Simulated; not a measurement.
Level of theory: DFT PBE+D3(BJ), scalar-relativistic, plane waves, PAW. All cells share a 420 eV cutoff and Γ-centred k meshes spaced at most about 0.3 Å⁻¹ (about 0.25 or finer for metals, 2π included). No spin polarisation.

Temperature and zero-point effects are left out.

Compare these two cells of WO2, each relaxed at this level.

A.

Space group R-3m:H (No. 166). a = 2.884 Å, b = 2.884 Å, c = 15.657 Å, α = 90.00°, β = 90.00°, γ = 120.00°
```
atom  site  symmetry       x       y       z
   W    3a       -3m  0.0000  0.0000  0.0000
   O    6c        3m  0.6667  0.3333  0.7436
```

B.

Space group P4_2/mnm (No. 136). a = 4.976 Å, b = 4.976 Å, c = 2.690 Å, α = 90.00°, β = 90.00°, γ = 90.00°
| atom | site | symmetry | x | y | z |
| --- | --- | --- | --- | --- | --- |
| W | 2b | m.mm | 0.5000 | 0.5000 | 0.0000 |
| O | 4g | m.2m | 0.7199 | 0.7199 | 0.5000 |

Question: Which form is favoured at zero pressure, and by what margin per atom?

Answer: B is lower, by 0.35 eV/atom. A has space group R-3m (No. 166), 12.5 Å³/atom and no gap on its mesh; B has the rutile type, space group P4_2/mnm (No. 136), 11.1 Å³/atom and no gap. In A, around W lie 6 O at 2.06 Å and 6 W at 2.88 Å; O is surrounded by 3 W at 2.06 Å. In B, W is surrounded by 6 O at 1.97–2.05 Å and 2 W at 2.69 Å; around O lie 3 W at 1.97–2.05 Å. Origin: A, invented; B, reached from a Materials Project cell.

These runs have no spin–orbit coupling, which can matter for W. A magnetic state wasn't ruled out in cells without spin, among them R-3m, P4_2/mnm. Cells relaxed within their symmetry can be saddle points.
